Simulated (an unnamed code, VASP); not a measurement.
# C in VASP and in the unnamed code

```xyz
4
Lattice="1.2280 -2.1271 0.0000 1.2280 2.1271 0.0000 0.0000 0.0000 7.1733" Properties=species:S:1:pos:R:3 pbc="T T T"
C     1.2280    1.7724    5.4025
C     1.2280   -0.3547    1.7708
C     1.2280   -1.7724    1.7708
C     1.2280    0.3547    5.4025
```

Alike in both runs: task relaxation of cell and atoms; functional LDA; k mesh 1 × 1 × 1; occupations gaussian, width 0.1 eV; no spin polarisation.

|  | VASP | unnamed code |
| --- | --- | --- |
| version | VASP 6.6.1 | unnamed code |
| potentials or method | VASP PAW LDA potentials, release 64 (C) | scalar-relativistic, plane waves, PAW |
| plane-wave cutoff (eV) | 600 | 420 |
| valence electrons in the cell | 16 | 16 |

The unnamed code gave:

```
gap on the k mesh at the Fermi level, each at its own relaxed structure (eV) : 5.40
relaxed volume (Å³/atom)                                                     : 14.19
relaxed cell length with the largest relative difference (Å)                 : 10.411
energy change over the relaxation (meV/atom)                                 : -68
```

**Question.** Which values does VASP return?

**Answer.** gap on the k mesh at the Fermi level, each at its own relaxed structure (eV): 5.14; relaxed volume (Å³/atom): 11.67; relaxed cell length with the largest relative difference (Å): 8.552; energy change over the relaxation (meV/atom): -64.

One of these differences is far larger than is usual between the two programs; its cause wasn't traced.

Caveats: the k mesh is coarse (spacing up to 2.95 Å⁻¹), so the values aren't converged; the volume moved by over 15 % (VASP); an odd mesh through Γ misses points on the zone boundary, where band edges often lie.

Cost of the runs:

- unnamed code: 7.5 s of wall time on 1 thread of a virtual AMD Turin (Zen 5), started by `dft run input.yaml --threads 1 --pin off --max-ram 2560MiB --backend cpu --events-out ev --progress --plain --runs-dir out`.

Each run was timed once on a host shared with other jobs, which can slow it. The unnamed code's time covers its whole relaxation, of 45 steps. The unnamed code was a development build. These times show the scale of the cost.
